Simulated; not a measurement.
**MoC: straining the crystal, biaxial strain in the a-b plane**

The task here is to estimate one member of a computed series from the others.

Program: an electronic-structure code. Level of theory: DFT PBEsol, scalar-relativistic, plane waves, PAW. These are calculated values, not measurements.

2 further runs of the same task are left out: 2 set aside as unsound or not needed.

## Starting point

It takes space group P-6m2 (No. 187, hexagonal). The conventional cell has a = 2.892 Å, b = 2.892 Å, c = 2.805 Å, α = 90.00°, β = 90.00°, γ = 120.00°. Mo (site symmetry -6m2) is surrounded by 6 C at 2.18 Å. Around C (site symmetry -6m2) lie 6 Mo at 2.18 Å.

Coordinates:

```cif
data_structure
_symmetry_space_group_name_H-M 'P 1'
_symmetry_Int_Tables_number 1
_cell_length_a 2.8918
_cell_length_b 2.8918
_cell_length_c 2.8050
_cell_angle_alpha 90.000
_cell_angle_beta 90.000
_cell_angle_gamma 120.000
_cell_volume 20.31
loop_
_atom_site_label
_atom_site_type_symbol
_atom_site_fract_x
_atom_site_fract_y
_atom_site_fract_z
_atom_site_occupancy
Mo1 Mo 0.00000 0.00000 0.00000 1
C1 C 0.33333 0.66667 0.50000 1
```

It goes back to an entry of the Materials Project, which need not be the stable form.

It is the result of an earlier relaxation at this level (volume 10.16 Å³/atom; gap on the mesh: none (metal)).

The unstrained cell comes from an earlier run at this level (2 atoms, E(σ→0) -5144.5888 eV, gap none (metal)).

Set-up of the first run:

Contents of input.yaml:

```yaml
crystal:
  lattice:
    - [2.8484152757, 0.0, 0.0]
    - [-1.4242076378, 2.4667999893, 0.0]
    - [0.0, 0.0, 2.8302479358]
  atoms:
    - { symbol: Mo, position: [0.0, 0.0, 0.0] }
    - { symbol: C, position: [0.3333333333, 0.6666666667, 0.5] }
basis:
  ecutwfc: 420
kpoints:
  mp_grid: { grid: [18, 18, 14] }
hamiltonian:
  xc: pbesol
scf:
  occupations: { method: gaussian, width: 0.1 }
output:
  forces: true
  stress: true
  eigenvalues: true
relax:
  adjacent_minimum: "off"
  f_tol: 0.008
  max_steps: 40
  cell: { stress_tol: 0.015, fix: [a, b, gamma] }
```

On the command line:

```bash
dft run input.yaml --threads 1 --pin off --max-ram 1331MiB --backend cpu --events-out ev --progress --plain --runs-dir out
```

Steps of the session up to this table: At -1.5 %; Strain +1.5 %; The cell strained by -3.0 %; The cell strained by +3.0 %; At -4.5 %; The cell strained by +4.5 %.

One of the session's tables, all rows but one given; the rest of the session is left out.

| strain (%) | ΔE (meV/atom) | a (Å) | b (Å) | c (Å) |
| --- | --- | --- | --- | --- |
| -4.5 | 113.8 | 2.762 | 2.762 | 2.865 |
| -3.0 | 48.9 | 2.805 | 2.805 | 2.843 |
| -1.5 | 11.8 | 2.848 | 2.848 | 2.823 |
| +0.0 | 0.0 | 2.892 | 2.892 | 2.805 |
| +1.5 | ? | ? | ? | ? |
| +3.0 | 43.0 | 2.979 | 2.979 | 2.774 |
| +4.5 | 93.2 | 3.022 | 3.022 | 2.760 |

**Question.** Estimate the row for strain (%) = +1.5.

Worked estimate for «ΔE (meV/atom)». A straight line through the neighbours (0.0, 0.0) and (3.0, 43.0) gives 0.0 + (43.0 − 0.0) × (1.5 − 0.0) / (3.0 − 0.0) = 21.5; a parabola fitted to 4 rows on both sides gives 11.2.

**Answer.** ΔE (meV/atom): 11.1; a (Å): 2.935; b (Å): 2.935; c (Å): 2.789. In «ΔE (meV/atom)» the line misses by +10.4 and the parabola by +0.1.

ΔE is over the unstrained cell. Stress in GPa, positive in compression, on the Cartesian axes of the input. 

Wall-clock times with 2 atoms in the input: PBEsol single point, 6.6 s; PBEsol cell relaxation (7 runs), 54 to 76 s each. They ran on one thread (processor not recorded). This isn't a like-for-like benchmark. The program was a development build.
